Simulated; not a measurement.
# Th, one cell by several methods

```yaml
crystal:
  lattice:
    - [-2.05500, 2.05500, 2.05500]
    - [2.05500, -2.05500, 2.05500]
    - [2.05500, 2.05500, -2.05500]
  atoms:
    - { symbol: Th, position: [0.00000, 0.00000, 0.00000] }
```

The geometry is COD entry 9008553, unchecked; take it as a test cell.

Spin–orbit coupling is left out, though it moves levels of the heavy atoms by tenths of an eV or more.

Levels of theory: DFT, PBE, PAW with the program's default frozen-core files, scalar-relativistic; DFT, PBE, all-electron PAW with datasets made for the crystal, scalar-relativistic; DFT, PBE, all-electron LAPW, scalar-relativistic.

For PAW: a Γ-centred 14×14×14 k mesh, Fermi–Dirac smearing of 0.03 eV, cutoff 420 eV, no spin polarisation. The crystal-made all-electron datasets (AE datasets) take a cutoff of 280 eV at this cell. LAPW targets a basis error of 1 meV/atom. The runs share mesh, smearing and spin set-up. Plane-wave (PAW) pressures include the program's estimate of the Pulay term.

Stress and pressure are positive in compression.

Levels count from the Fermi level.

```json
{"quantity": "pressure (GPa)", "PAW": "?", "AE datasets": "-3.28", "LAPW": "-3.28"}
{"quantity": "highest filled level at N (eV)", "PAW": "-0.711", "AE datasets": "-0.715", "LAPW": "-0.715"}
{"quantity": "lowest empty level at N (eV)", "PAW": "?", "AE datasets": "1.141", "LAPW": "1.142"}
{"quantity": "highest filled level at Γ (eV)", "PAW": "-4.633", "AE datasets": "-4.635", "LAPW": "-4.636"}
{"quantity": "lowest empty level at Γ (eV)", "PAW": "?", "AE datasets": "1.101", "LAPW": "1.101"}
```

(1) What belongs in the row "pressure (GPa)", column "PAW"?

(2) What belongs in the row "lowest empty level at N (eV)", column "PAW"?

(3) Give the missing entry: row "lowest empty level at Γ (eV)", column "PAW".

Answers

(1) -3.34.

(2) 1.131.

(3) 1.091.

Time and hardware: 3 timed runs behind this took 6.5 to 12 s of wall time each, on one thread of Intel Xeon Platinum 8488C (Sapphire Rapids), where recorded. Launch command of the longest: `dft run input.yaml --threads 1 --pin off --max-ram 2048MiB --backend cpu --events-out ev --progress --plain --runs-dir out`. Some hosts were shared, so the times are rough. The program was a development build.
